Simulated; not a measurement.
A plane-wave DFT run (scalar-relativistic PAW potentials unless the input names others): input and command.

```yaml
crystal:
  lattice:
    - [1.9957352185, -1.9927392854, 0.0425183481]
    - [1.9957352185, 1.9927392854, 0.0425183481]
    - [-0.1129525173, 0.0, 5.1333433539]
  atoms:
    - { symbol: Cu, position: [0.5, 0.0, 0.5] }
    - { symbol: Cu, position: [0.0, 0.5, 0.0] }
    - { symbol: O, position: [0.5002154936, 0.4997845064, 0.25] }
    - { symbol: O, position: [0.4997845064, 0.5002154936, 0.75] }
basis:
  ecutwfc: 420
kpoints:
  mp_grid: { grid: [14, 14, 8] }
hamiltonian:
  xc: pbe
scf:
  occupations: { method: fermi_dirac, width: 0.3 }
  n_extra_bands: 0
  max_iter: 50
output:
  forces: true
  eigenvalues: true
  stress: true
```

```bash
dft run input.yaml --threads 1 --pin off --max-ram 2560MiB --backend cpu --events-out ev --progress --plain --runs-dir out
```

Problem. Will this input run?

Solution. The program refuses it, because of too few bands (scf.n_extra_bands: not typed → 0). Also changed, but not at fault: scf.occupations: {"method": "gaussian", "width": 0.1} → {"method": "fermi_dirac", "width": 0.3}. With the sound run's settings it is accepted.

Abridged log:
```
Error: inconsistent input (scf.n_extra_bands, scf.occupations.method): n_bands = 25 leaves no empty band above the 25 bands per channel that the deck's 50 electrons occupy, and the occupations search for the Fermi level (a smearing at a finite width, or tetrahedra): a level found among occupied bands alone can fill a metal as an insulator; raise scf.n_extra_bands until at least 26 bands are solved (omitted, it auto-derives to 32) (see scf.n_extra_bands in the input reference)
```